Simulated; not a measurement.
NbAl3:

```
CELL_PARAMETERS angstrom
-1.91698 1.91698 4.29245
1.91698 -1.91698 4.29245
1.91698 1.91698 -4.29245
ATOMIC_POSITIONS crystal
Nb 0.00000 0.00000 0.00000
Al 0.25000 0.75000 0.50000
Al 0.75000 0.25000 0.50000
Al 0.50000 0.50000 0.00000
```

The cell comes from a database or a generator and needn't be the stable form of this composition.

Base run:

- Program: an electronic-structure code
- Functional: PBEsol
- Potentials or basis: all-electron LAPW, scalar-relativistic
- Cutoff: 190 eV (chosen from the basis error)
- Basis error allowed: 0.002 eV/atom
- k mesh: 10 × 10 × 10
- Occupations: fermi-dirac, width 0.05 eV
- Spin: no spin polarisation

Its results: pressure -1.0 GPa.

After a change of settings the same cell gave: pressure -4.0 GPa. Which change was it?
A. functional from PBEsol to LDA
B. potentials or basis from all-electron LAPW, scalar-relativistic to all-electron LAPW, inner shells corrected to Dirac's equation
C. potentials or basis from all-electron LAPW, scalar-relativistic to all-electron PAW datasets made for the crystal
D. functional from PBEsol to r2SCAN

A.

LDA binds more tightly than PBEsol, so the same cell stands under less pressure.

The runs don't all hold the same shells in valence.

Wall-clock times with 4 atoms in the input: LDA band structure, 26 s; PBEsol band structure (4 runs), 15 to 28 s each; r2SCAN band structure, 29 s. They ran on 2 threads of Arm Neoverse V1. Each time covers all that its run computed. The hosts were shared, so the times are rough. The program was a development build.
